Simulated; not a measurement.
Single points with r2SCAN, PAW, spin-restricted, at the geometries given.

Task: Which of them gave these results: gap on the mesh 1.98 eV, pressure 5.3 GPa, largest force 0.53 eV/Å, largest positive Bader charge +1.37 e?
A.
BaTe (500 eV, 3×5×5 mesh on the cell that ran, as a rule the primitive one, cold 0.2512 eV)
```
CELL_PARAMETERS angstrom
-3.38832 6.80881 3.44283
3.36595 0.00280 3.41485
3.34381 3.36968 0.02494
ATOMIC_POSITIONS crystal
Ba 0.00582 0.01183 0.98744
Ba 0.49786 0.48895 0.99728
Te 0.24775 0.74994 0.49054
Te 0.75857 0.26922 0.50049
```
B.
RbLuS2 (500 eV, 7×7×7 mesh on the cell that ran, as a rule the primitive one, fermi-dirac 0.1 eV)
```
Lu S Rb
1.0
     2.02464    1.16893    7.72384
    -2.02464    1.16893    7.72384
     0.00000   -2.33785    7.72384
Lu S Rb
1 2 1
Direct
  0.50000 0.50000 0.50000
  0.23030 0.23030 0.23030
  0.76970 0.76970 0.76970
  0.00000 0.00000 0.00000
```
C.
Ge (500 eV, 3×5×6 mesh on the cell that ran, as a rule the primitive one, fermi-dirac 0.1 eV)
```cif
data_structure
_symmetry_space_group_name_H-M 'P 1'
_symmetry_Int_Tables_number 1
_cell_length_a 6.9538
_cell_length_b 4.0055
_cell_length_c 3.9607
_cell_angle_alpha 60.001
_cell_angle_beta 74.629
_cell_angle_gamma 89.470
_cell_volume 91.11
loop_
_atom_site_label
_atom_site_type_symbol
_atom_site_fract_x
_atom_site_fract_y
_atom_site_fract_z
_atom_site_occupancy
Ge1 Ge 0.52923 0.53336 0.98249 1
Ge2 Ge 0.09147 0.41500 0.24741 1
Ge3 Ge 0.64275 0.90282 0.25451 1
```

Result: A. The others gave RbLuS2: gap 2.83 eV, -2.7 GPa; Ge: no gap, -5.1 GPa.

Origins: RbLuS2, a database entry at a rescaled volume; Ge, a cell with a point defect; BaTe, a known structure type with other elements, at an estimated volume. Caveats for one or more cells: the k mesh is coarse if the cell is a metal; an odd or shifted mesh can miss the band edges, so this level's true gap may be smaller; no spin-orbit coupling, which can shift this gap by tenths of an eV; wide smearing.

Cost: 3 timed runs behind this (inputs of 3 to 4 atoms) took 50 to 70 s of wall time each, on 1 to 2 threads of Arm Neoverse V2 (where recorded). Launch command of the longest: `dft run input.yaml --threads 1 --pin off --max-ram 2560MiB --backend cpu --events-out ev --progress --plain --runs-dir out`. Some hosts were shared, and the program was a development build.
